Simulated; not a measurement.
Predict the output of the script below (Python API).

`run_scf.py`
```python
"""Single point of Li2CN2."""

from pathlib import Path
import sys

import dft as az
import numpy as np

xtal = (
    az.Lattice.from_parameters(3.687, 3.687, 8.668, alpha=90, beta=90, gamma=90)
    .space_group(139)
    .atom("Li", [0.0, 0.5, 0.25])
    .atom("C", [0.0, 0.0, 0.0])
    .atom("N", [0.0, 0.0, 0.1419])
    .primitive()
)

# the calculation
model = (
    xtal.calculation()
    .functional("LDA")
    .basis(18 * az.Ha)
    .kpoints(spacing=0.44)
    .occupations(az.OccupationsMethod.FIXED)
    .density()
    .potential()
    .electron_localization_function()
    .output_files(volumetric_format="npy")
    .forces()
)
try:
    res = model.run(threads=1)
except az.NonConvergedError as error:
    sys.exit(f"no convergence: {error}")
except az.RefusalError as error:
    sys.exit(f"input refused: {error}")
rep = res.report

n_atoms = len(rep["lattice"]["sites"])
print("F =", round(rep["free_energy_ev"], 4), "eV for", n_atoms, "atoms")
print("E(sigma -> 0) =", round(rep["energy_sigma0_ev"], 4), "eV, TS =", round(rep["entropy_ts_ev"], 5), "eV")
print("closed by", rep["closed_by"], "after", rep["n_iterations"], "iterations")

folder = Path(res.write_results("fields"))
for name in sorted(p.name for p in folder.glob("*.npy")):
    field = np.load(folder / name)
    print(f"{name:16s} {str(field.shape):16s} min {field.min():10.4f}  mean {field.mean():10.4f}  max {field.max():10.4f}")

# forces in eV per angstrom
forces = np.array(rep["forces_ev_ang"])
norms = np.linalg.norm(forces, axis=1)
print("largest force {:.4f} eV/A on atom {}".format(norms.max(), norms.argmax()))
print(np.array2string(forces, precision=4, suppress_small=True))
```

```console
$ python run_scf.py
F = -1397.5362 eV for 5 atoms
E(sigma -> 0) = -1397.5362 eV, TS = 0.0 eV
closed by deck_thresholds after 7 iterations
elf.npy          (40, 40, 40)     min     0.0006  mean     0.2918  max     0.9967
rho.npy          (40, 40, 40)     min     0.0024  mean     0.3395  max     9.3977
v_es.npy         (40, 40, 40)     min   -94.3103  mean     0.9030  max     6.7266
v_tot.npy        (40, 40, 40)     min  -115.5799  mean    -7.6749  max     4.0695
largest force 0.0033 eV/A on atom 3
[[ 0.     -0.     -0.    ]
 [-0.      0.      0.    ]
 [ 0.      0.     -0.    ]
 [ 0.     -0.     -0.0033]
 [-0.      0.      0.0033]]
```

Total energies depend on the potentials; only differences at equal settings carry meaning. The fields are valence quantities on the plane-wave grid; their values near the nuclei depend on the potentials. The starting cell is as deposited in a crystallographic database; the results hold for this polymorph, which needn't be the stable one.

(Lines on the test bed's own set-up are left out of the output.)

Of two timed runs behind this (inputs of 5 atoms), the shorter needed 3.8 s of wall time and the longer 4.5 s, on one thread (processor not recorded). The program was a development build.
